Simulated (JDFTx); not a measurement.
Write the native input for JDFTx 1.7.0 (patched build) that does the following.

```yaml
Task: single point
Functional: PBEsol
Potentials_or_basis: PseudoDojo-SR-PBEsol-0.4.1-standard with smoothed tails
Cutoff: 1116 eV
Density_cutoff: 8925 eV
k_mesh: 10 × 10 × 10
Occupations: fermi-dirac, width 0.05 eV
Spin: no spin polarisation
Local_potential_set_to_-Z/r_beyond: 6 bohr
Bands: 15
Density_cutoff_over_wavefunction_cutoff: 8
Max_SCF_steps: 100
SCF_threshold_on_the_energy: 1e-09 Ha
Solver_of_the_electrons: scf
Further_solve_for_the_empty_bands: yes
```

Crystal: CaC2.

```
CELL_PARAMETERS angstrom
-1.93430 1.93430 3.20211
1.93430 -1.93430 3.20211
1.93430 1.93430 -3.20211
ATOMIC_POSITIONS crystal
Ca 0.00834 0.01677 0.01044
C 0.40709 0.40719 0.99759
C 0.60455 0.60581 0.00134
```

The cell comes from a database or a generator and needn't be the stable form of this composition.

The cell isn't the ideal one: atoms moved at random, drawn with an rms of 0.05 Å.

These files were run (other wordings do the same):

CaC2.in

```
lattice \
   -3.6552945961     3.6552945961     3.6552945961 \
    3.6552945961    -3.6552945961     3.6552945961 \
    6.0511132689     6.0511132689    -6.0511132689
coords-type Lattice
ion Ca     0.0083370000     0.0167710000     0.0104380000 1
ion C      0.4070900000     0.4071860000    -0.0024080000 1
ion C      0.6045470000     0.6058120000     0.0013410000 1

ion-species pseudo/Ca.upf
ion-species pseudo/C.upf
elec-cutoff 41 328
elec-ex-corr gga-PBEsol
kpoint-folding 10 10 10
elec-smearing Fermi 0.0018374661
elec-n-bands 15
electronic-SCF nIterations 100 energyDiffThreshold 1e-09
electronic-minimize nIterations 30 energyDiffThreshold 1e-7
converge-empty-states yes
forces-output-coords Cartesian

dump-name run.$VAR
dump End Ecomponents EigStats BandEigs Kpoints Forces Stress
```

Potentials or basis: PseudoDojo-SR-PBEsol-0.4.1-standard with smoothed tails.

Run with:

```console
$ jdftx -c 1 -i CaC2.in -o CaC2.out
```

It gave:

- Pressure: -1.4 GPa
- Largest force: 0.573 eV/Å
- Band gap on the k mesh: 1.20 eV, indirect (least direct gap 2.26 eV)
- Loewdin charges: Ca +1.61; C -0.69 e

Caveat: the atomic charges don't sum to the cell's charge; the empty levels aren't tightly converged.

It took 51 min on 1 thread of Intel(R) Xeon(R) Platinum 8259CL CPU @ 2.50GHz (Skylake/Cascade Lake), with other jobs on the host, peak memory 1.6 GiB.
